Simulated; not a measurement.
**One structure type, several compounds**

The calculation used DFT, LDA, all-electron LAPW, scalar-relativistic.

All compounds have space group Fm-3m with 3 atoms in the primitive cell. V0, B0 and B0′ come from third-order Birch–Murnaghan fits to pressures at five volumes, with shape and internal coordinates held; prototypes and MP cells needn't be known phases. No run is spin-polarised.

Where a row has no spin, whether a magnetic state lies lower isn't shown here.

No spin–orbit coupling, which matters for the heavy atoms here.

In2Au: In 8c (0.250 0.750 0.750), Au 4a (0.000 0.000 0.000); COD 9009001, reported; 10×10×10 mesh, smearing 0.05 eV; no spin
Sn2Ir: Sn 8c (0.250 0.750 0.750), Ir 4a (0.000 0.000 0.000); COD 9009019, reported; 10×10×10 mesh, smearing 0.03 eV; no spin
PIr2: P 4a (0.000 0.000 0.000), Ir 8c (0.250 0.750 0.750); COD 1011371, reported; 11×11×11 mesh, smearing 0.05 eV; no spin
Sb2Au: Sb 8c (0.250 0.750 0.750), Au 4a (0.000 0.000 0.000); COD 9009002, reported; 9×9×9 mesh, smearing 0.08 eV; no spin
NbH2: Nb 4a (0.000 0.000 0.000), H 8c (0.250 0.750 0.750); COD 9009022, reported; 15×15×15 mesh, smearing 0.03 eV; no spin
Al2Pt: Al 8c (0.250 0.750 0.750), Pt 4a (0.000 0.000 0.000); COD 9009032, reported; 12×12×12 mesh, smearing 0.08 eV; no spin

Problem. Order the compounds by bulk modulus, lowest first.
A. Sb2Au
B. Sn2Ir
C. In2Au
D. NbH2
E. Al2Pt
F. PIr2

Solution. C (77 GPa), A (89 GPa), B (136 GPa), E (145 GPa), D (200 GPa), F (317 GPa).

Cost: 46 timed runs behind this (inputs of 3 atoms) took 12 to 99 s of wall time each (median 45 s), on one thread of various AMD EPYC, Arm Neoverse and Intel Xeon processors. Launch command: `dft run input.yaml --threads 1 --pin off --max-ram 4096MiB --backend cpu --events-out ev --progress --plain --runs-dir out`. The hosts were shared with other jobs. The program was a development build.
